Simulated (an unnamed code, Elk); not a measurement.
GaNi by two all-electron programs

```
Ga Ni
1.0
     2.87758    0.00000    0.00000
     0.00000    2.87758    0.00000
     0.00000    0.00000    2.87758
Ga Ni
1 1
Direct
  0.00000 0.00000 0.00000
  0.50000 0.50000 0.50000
```

Atom numbers follow the list: Ga1, Ni2.

The cell is the one relaxed in the Materials Project (mp-1941), not relaxed further here; entries there can be hypothetical.

Spin polarisation is left out, and whether a magnetic state lies lower isn't shown here.

All numbers are computed: DFT, PBE, all-electron LAPW, scalar-relativistic (unnamed code); DFT, PBE, all-electron APW+lo, Dirac cores, scalar-relativistic bands (Elk 11.2.3 with local patches).

For LAPW: a Γ-centred 14×14×14 k mesh, Fermi–Dirac smearing of 0.05 eV, basis error target 0.25 meV/atom, no spin polarisation. Elk uses a Γ-centred 10×10×10 k mesh, Fermi–Dirac smearing of 0.0816 eV, R·Kmax = 8 on the mean sphere radius, lmax = 10.

Levels are in eV from the Fermi level of each run, named by the unnamed code's filling and matched by band index.

```tsv
quantity	unnamed code	Elk	difference
third level below zero at Γ (0.000, 0.000, 0.000)	-1.435	-1.474	-0.039
lowest empty level at Γ (0.000, 0.000, 0.000)	4.928	4.911	-0.017
third level below zero at X (0.000, 0.500, 0.000)	-2.293	-2.331	-0.038
highest filled level at X (0.000, 0.500, 0.000)	-0.644	-0.685	-0.041
third level below zero at R (0.500, 0.500, 0.500)	-4.339	-4.377	-0.038
highest filled level at R (0.500, 0.500, 0.500)	-0.941	-0.981	-0.040
lowest empty level at R (0.500, 0.500, 0.500)	0.568	0.544	-0.024
third empty level at R (0.500, 0.500, 0.500)	3.442	3.399	-0.043
```

(1) How closely do the listed levels (all under 8 eV) agree, and where least?

## Answers

(1) On average within 35 meV; the largest difference is 43 meV, for the third empty level at R (0.500, 0.500, 0.500). Mesh, smearing or basis can differ between the runs, so the differences give a measure of numerical error and don't rank the programs.

Wall times with 2 atoms in the input: unnamed code, 47 s on one thread of Arm Neoverse V1. Time covers all that its run computed. Some hosts were shared with other jobs. The unnamed code was a development build.
